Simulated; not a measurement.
# CdTe: opening a crack plane

CdTe, F-43m, a = 6.617 Å. The program: PBE, PAW, 420 eV, Γ-centred 8×8×3 mesh on 6 atoms, Gaussian smearing 0.05 eV; no spin polarisation. One cut on (1-11) per cell of 6 atoms is opened rigidly by x, between planes of Te and Cd that stand 2.87 Å apart; y is the energy per area (18.961 Å², 1 eV/Å² = 16.02 J/m²).

```tsv
x (Å)	y (J/m²)
0.00	0.000
0.25	0.072
0.50	0.216
1.00	0.517
1.50	?
2.00	0.876
3.00	1.000
4.50	1.059
6.00	1.083
```

Question: Fit the universal binding curve y = W[1 − (1 + x/l) e^(−x/l)] to the other rows, give the peak stress, and predict the missing value.

Answer: Least squares gives W = 1.07 J/m² and l = 0.620 Å. The stress dy/dx peaks at x = l with W/(e l) = 6.3 GPa, for rigid faces. The last row already stands above W and still climbs, so W understates the work of separation; the faces are unlike and the gap shrinks from 0.6 to 0.0 eV, as in the field across a polar cut, whose slow tail the form lacks. At x = 1.50: x/l = 2.419, y = 0.744 J/m². The run gave 0.738 J/m², so the fit is 0.006 J/m² too high, within the rms miss on the fitted rows (0.012 J/m²).

Cost: 10 runs of about 7.5 core-minutes in all, on AMD EPYC 7R43 (Zen 3) (shared hosts).